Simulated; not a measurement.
Runs of the program on CoO. It takes space group P6_3mc (No. 186, hexagonal). The conventional cell has a = 3.198 Å, b = 3.198 Å, c = 5.229 Å, α = 90.00°, β = 90.00°, γ = 120.00°. Co (site symmetry 3m) is surrounded by 4 O at 1.93 to 1.97 Å. O (site symmetry 3m) is surrounded by 4 Co at 1.93 to 1.97 Å. Measurements of this composition are mostly on another form, of space group No. 225.

| task | level | cutoff (eV) | basis error allowed | gap on the mesh (eV) | pressure (GPa) | moment (μB) | largest force (eV/Å) |
| --- | --- | --- | --- | --- | --- | --- | --- |
| single point | PBEsol | 448 | 0.001 eV/atom | none | -9.6 | 0.00 | 0.12 |
| band structure | LDA | 414 | 0.002 eV/atom | - | -18.0 | 0.00 | 0.06 |
| band structure | r2SCAN | 414 | 0.002 eV/atom | (a) | (b) | 0.00 | - |
| band structure | PBEsol | 414 | 0.002 eV/atom | - | -9.6 | 0.00 | 0.12 |

Alike in all rows: potentials or basis all-electron LAPW, scalar-relativistic; spin collinear, ferromagnetic start; cell as given; k mesh 10 × 10 × 5; smearing fermi-dirac 0.05 eV.

Problem. Estimate the missing entries.

Solution. (a) 0.78; (b) 0.7.

Caveats: semilocal functionals often make such compounds metallic where correlation or magnetic order opens a gap, which also shifts bond lengths (some runs).

A k mesh can miss the band edges.

A gap of «none» marks a metal or a gap under the smearing width.

Not every run made on this cell is shown here.

Wall-clock times with 4 atoms in the input: LDA band structure, 24 s; PBEsol band structure, 26 s; r2SCAN band structure, 30 s; PBEsol single point, 1.7 min. They ran on 4 threads of AMD EPYC 9R45 (Zen 5) or Arm Neoverse V2. Each time covers all that its run computed. The hosts were shared, so the times are rough. The program was a development build.
